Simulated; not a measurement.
# GaIr: further runs on the relaxed cell

The task here is to estimate one member of a computed series from the others.

Computed with an electronic-structure code (DFT PBE, scalar-relativistic, plane waves, PAW, unless a step's input says otherwise).

2 further runs of the same task are left out: 2 set aside as unsound or not needed.

## Starting point

The structure is cubic, space group Pm-3m (No. 221). The conventional cell has a = 3.056 Å, b = 3.056 Å, c = 3.056 Å, α = 90.00°, β = 90.00°, γ = 90.00°. Ga (site symmetry m-3m) has 8 Ir at 2.65 Å as nearest neighbours. Ir (site symmetry m-3m) is surrounded by 8 Ga at 2.65 Å.

Structure file:

```xyz
2
Lattice="3.0564 0.0000 0.0000 0.0000 3.0564 0.0000 0.0000 0.0000 3.0564" Properties=species:S:1:pos:R:3 pbc="T T T"
Ga    0.0000    0.0000    0.0000
Ir    1.5282    1.5282    1.5282
```

It is the result of an earlier relaxation at this level (volume 14.28 Å³/atom; gap on the mesh: none (metal)).

Set-up of the first run:

Contents of input.yaml:

```yaml
crystal:
  lattice:
    - [3.0564115056, 0.0, 0.0]
    - [0.0, 3.0564115056, 0.0]
    - [0.0, 0.0, 3.0564115056]
  atoms:
    - { symbol: Ga, position: [0.0, 0.0, 0.0] }
    - { symbol: Ir, position: [0.5, 0.5, 0.5] }
basis:
  ecutwfc: 420
kpoints:
  mp_grid: { grid: [14, 14, 14] }
  band_path:
    path:
      - [[0.0, 0.0, 0.0], [0.0, 0.5, 0.0], [0.5, 0.5, 0.0], [0.0, 0.0, 0.0], [0.5, 0.5, 0.5], [0.0, 0.5, 0.0]]
      - [[0.5, 0.5, 0.5], [0.5, 0.5, 0.0]]
    npoints: 14
hamiltonian:
  xc: pbe
scf:
  occupations: { method: gaussian, width: 0.1 }
  n_extra_bands: 6
output:
  forces: true
  stress: true
  eigenvalues: true
  populations: true
  dos: { projected: true, de: 0.02, nscf_kmesh: { grid: [21, 21, 21] } }
  bader: true
  write_density: true
  write_potential: true
  elf: true
  volumetric_format: npy
```

Launch:

```sh
$ dft run input.yaml --threads 1 --pin off --max-ram 2560MiB --backend cpu --events-out ev --progress --plain --runs-dir out
```

Among the steps run: Bands, states and charges; The cell as listed, for comparison; Volume × 0.97; Volume × 1.03; The cell scaled to 0.94 of its volume; Point at V/V0 = 1.06; The cell scaled to 0.91 of its volume; Volume × 1.10; Point at V/V0 = 0.88.

One of the session's tables, all rows but one given; the rest of the session is left out.

It belongs to the step «Energy against volume». 

| volume (Å³/atom) | energy above the lowest point (meV/atom) | pressure (GPa) |
| --- | --- | --- |
| 12.563 | 180.0 | 38.20 |
| 12.991 | 94.7 | 25.97 |
| 13.419 | 39.4 | 15.72 |
| 13.848 | ? | ? |
| 14.276 | 0.0 | 0.00 |
| 14.704 | 8.3 | -5.96 |
| 15.133 | 31.1 | -10.91 |
| 15.704 | 79.9 | -16.24 |

Estimate the missing values for volume (Å³/atom) = 13.848.

Worked estimate for «energy above the lowest point (meV/atom)». A straight line through the neighbours (13.419, 39.4) and (14.276, 0.0) gives 39.4 + (0.0 − 39.4) × (13.848 − 13.419) / (14.276 − 13.419) = 19.7; a parabola fitted to 4 rows on both sides gives 9.1.

**Answer.** energy above the lowest point (meV/atom): 9.2; pressure (GPa): 7.16. In «energy above the lowest point (meV/atom)» the line misses by +10.5 and the parabola by -0.1.

Wall-clock times with 2 atoms in the input, where recorded: PBE single point (9 runs), 4.3 to 35 s each; PBE cell relaxation, 28 s. They ran on one thread of Arm Neoverse N1. The times give a sense of scale, and aren't a controlled comparison. The hosts were shared with other jobs. The program was a development build.
